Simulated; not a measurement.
**Straining SrSiNi**

The calculation used DFT PBE, scalar-relativistic, plane waves, PAW. Run with 420 eV cutoff, 12×12×10 k-mesh, Gaussian smearing of 0.10 eV, no spin polarisation.

The relaxed crystal:

```
Sr Si Ni
1.0
     3.99890    0.00000    0.00000
    -1.99945    3.46315    0.00000
     0.00000    0.00000    4.72240
Sr Si Ni
1 1 1
Direct
  0.00000 0.00000 0.00000
  0.33333 0.66667 0.50000
  0.66667 0.33333 0.50000
```

Deformation: uniaxial strain along c, with the lengths of a and b and the atoms relaxed and the angles held, all within the symmetry that the strain leaves. Energies are extrapolated to zero smearing.

| strain (%) | ΔE (meV/atom) | a (Å) | b (Å) | c (Å) |
| --- | --- | --- | --- | --- |
| -3.0 | 4.0 | 4.027 | 4.027 | 4.581 |
| -2.0 | 1.7 | 4.017 | 4.017 | 4.628 |
| -1.0 | 0.4 | 4.008 | 4.008 | 4.675 |
| +0.0 | 0.0 | 3.999 | 3.999 | 4.722 |
| +1.0 | 0.5 | 3.990 | 3.990 | 4.770 |
| +2.0 | 1.8 | 3.982 | 3.982 | 4.817 |
| +3.0 | 4.1 | 3.975 | 3.975 | 4.864 |

Problem. What stiffness (1/V) d²E/dε² at zero strain does a cubic fit over all points give?

Solution. A cubic fit gives (1/V) d²E/dε² = 67 GPa at zero strain (Young's modulus along this axis, angles held).

Problem. How does the free axis a answer a small strain?

Solution. Between the innermost points its strain is -0.22 times the applied one.

Wall times with 3 atoms in the input, where recorded: PBE single point, 31 s; PBE cell relaxation (6 runs), 71 to 77 s each. They ran on one thread (processor not recorded). Launch command of the longest: `dft run input.yaml --threads 1 --pin off --max-ram 1331MiB --backend cpu --events-out ev --progress --plain --runs-dir out`. This isn't a like-for-like benchmark. The program was a development build.
